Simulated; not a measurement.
Crystal: GdB2.

```
CELL_PARAMETERS angstrom
3.30203 0.00000 0.00000
-1.65102 2.85964 0.00000
0.00000 0.00000 3.94602
ATOMIC_POSITIONS crystal
Gd 0.00000 0.00000 0.00000
B 0.33333 0.66667 0.50000
B 0.66667 0.33333 0.50000
```

The cell comes from a database or a generator and needn't be the stable form of this composition.

| Item | Value |
| --- | --- |
| Program | unnamed code |
| Task | relaxation of cell and atoms |
| Functional | LDA |
| Potentials or basis | built-in PAW |
| Cutoff | 420 eV (not typed: the program's choice for these potentials) |
| k mesh | 9 × 9 × 7 |
| Occupations | fermi-dirac, width 0.05 eV |
| Spin | collinear spin, ferromagnetic start |
| Starting moments | [7.0, 0.0, 0.0] μB |
| Hubbard terms | Gd f U = 2 eV |

At the start: volume 12.42 Å³/atom.

Q: Where does the relaxation end?

A: It ends after 9 steps and the volume is 11.76 Å³/atom (-5.3 %); space group P6/mmm (No. 191, to 0.05 Å); moment 7.25 μB per cell.

Step by step:
| step | energy change (eV) | largest force (eV/Å) | volume (Å³) |
| --- | --- | --- | --- |
| 1 | 0.0000 | 0.0000 | 37.26 |
| 2 | -0.0137 | 0.0000 | 34.24 |
| 3 | -0.0499 | 0.0000 | 35.18 |
| 4 | -0.0528 | 0.0000 | 35.35 |
| 5 | -0.0529 | 0.0000 | 35.31 |
| 6 | -0.0513 | 0.0000 | 35.31 |
| 7 | -0.0513 | 0.0000 | 35.29 |
| 8 | -0.0513 | 0.0000 | 35.29 |
| 9 | -0.0513 | 0.0000 | 35.29 |

Final structure:
```
Gd B
1.0
     3.24200    0.00000    0.00000
    -1.62100    2.80765    0.00000
     0.00000    0.00000    3.87731
Gd B
1 2
Direct
  0.00000 0.00000 0.00000
  0.33333 0.66667 0.50000
  0.66667 0.33333 0.50000
```

Caveat: the magnetic or orbital state may not be the lowest; the plane-wave basis is chosen anew once the cell has moved, so the energies of steps on either side of that aren't comparable; a cell with one magnetic atom can't hold antiferromagnetic order, which such compounds often take; the PAW data sets come from PBE, with cores solved anew for the run's functional, which leaves a small shift of forces and pressure.

The LDA+U cell relaxation behind this (3 atoms in its input) took 30 s (wall time) on 2 threads of Arm Neoverse V1, with a peak memory of 0.43 GiB. Command: `dft run input.yaml --threads 2 --pin off --max-ram 5632MiB --backend cpu --events-out ev --progress --plain --runs-dir out`. The host was shared with other jobs. The program was a development build.
